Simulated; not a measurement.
**AlN under changes of volume**

One of the cells (8.421 Å³/atom); the others are scaled copies at fixed shape and fractional positions:

```
Al N
1.0
     0.00000    2.03452    2.03452
     2.03452    0.00000    2.03452
     2.03452    2.03452    0.00000
Al N
1 1
Direct
  0.50000 0.50000 0.50000
  0.00000 0.00000 0.00000
```

Measurements of this composition are mostly on another form, of space group No. 186.

| Item | Value |
| --- | --- |
| Program | unnamed code |
| Functional | r2SCAN |
| Potentials or basis | all-electron LAPW, scalar-relativistic |
| Cutoff | 322 eV (chosen from the basis error) |
| Basis error allowed | 0.001 eV/atom |
| k mesh | 11 × 11 × 11 |
| Occupations | fermi-dirac, width 0.05 eV |
| Spin | no spin polarisation |

```tsv
volume (Å³/atom)	energy over the lowest point (meV/atom)	pressure (GPa)	gap on the mesh (eV)
7.916	?	?	?
8.085	2.35	5.2	5.84
8.253	0.00	-0.6	5.63
8.421	3.48	-5.9	5.43
8.590	12.25	-10.7	5.23
8.758	25.81	-15.0	5.04
8.927	43.67	-18.9	4.86
```

**Question.** What does the run at 7.916 Å³/atom give?

**Answer.** Energy over the lowest point 11.16 meV/atom; pressure 11.7 GPa; gap on the mesh 6.03 eV.

Worked out: A Birch-Murnaghan fit of order 3 (a polynomial in V^(-2/3)) to the other rows has its minimum at 8.23 Å³/atom with B0 = V·E''(V) = 276 GPa and B' = 4.1. It gives 11.27 meV/atom at 7.916 Å³/atom, against the run's 11.16, and -dE/dV = 11.8 GPa, against 11.7. A straight line through the other rows of the gap, of slope -9.91 eV per unit of ln V, extrapolates to 6.04 eV, against the run's 6.03.

Energies are extrapolated to zero smearing.

Caveats: an odd mesh through Γ misses points on the zone boundary, where band edges often lie.

Cost: 7 timed runs behind this (r2SCAN single point; inputs of 2 atoms) took 3.6 to 3.8 s of wall time each (median 3.7 s), on one thread of Intel Xeon 6975P-C (Granite Rapids). Launch command: `dft run input.yaml --threads 1 --pin off --max-ram 3072MiB --backend cpu --events-out ev --progress --plain --runs-dir out`. The hosts were shared, and the program was a development build.
